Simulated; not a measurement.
**CsHgCl3: how the free axis answers a strain**

CsHgCl3, Pm-3m, a = 5.269 Å. The structure is a COD entry; whether it is the stable form wasn't checked. The program: PBEsol, PAW, 420 eV, Γ-centred 8×8×8 mesh on 5 atoms, Gaussian smearing 0.10 eV; no spin polarisation. Series: biaxial strain in the a-b plane, c and atoms relaxed; x is the strain in per cent. y is the change of c in per cent of 5.269 Å.

```tsv
x (%)	y (%)
-4.5	?
-3.0	2.76
-1.5	1.35
0.0	0.00
1.5	-1.25
3.0	-2.30
4.5	-3.22
```

**Question.** Fit y = c1 x + c2 x² to the other rows, say what c1 measures, and predict the missing y.

**Answer.** Least squares on the rows shown. y = −0.8441 x + 0.02763 x². With no stress along c, c1 = −2C12/C11 = -0.844. At x = -4.5 the fit asked for gives 4.36 %. The run gave 4.27 %, so the fit is 0.09 % too high, 1.2 % of the span of the series, against an rms of 0.03 % on the fitted rows. The row lies outside the fitted range. With a term in x³ added, a fit to the same known rows predicts 4.22 %, a smaller miss on the other side.

Spin–orbit coupling is left out, which can shift energies with elements as heavy as these.

Symmetry holds off the tilts and polar distortions that many cubic perovskites undergo.

Wall times with 5 atoms in the input, where recorded: PBEsol single point, 11 s; PBEsol cell relaxation (6 runs), 72 to 92 s each. They ran on one thread of Arm Neoverse V1. This isn't a like-for-like benchmark. The hosts were shared, so the times are rough. The program was a development build.
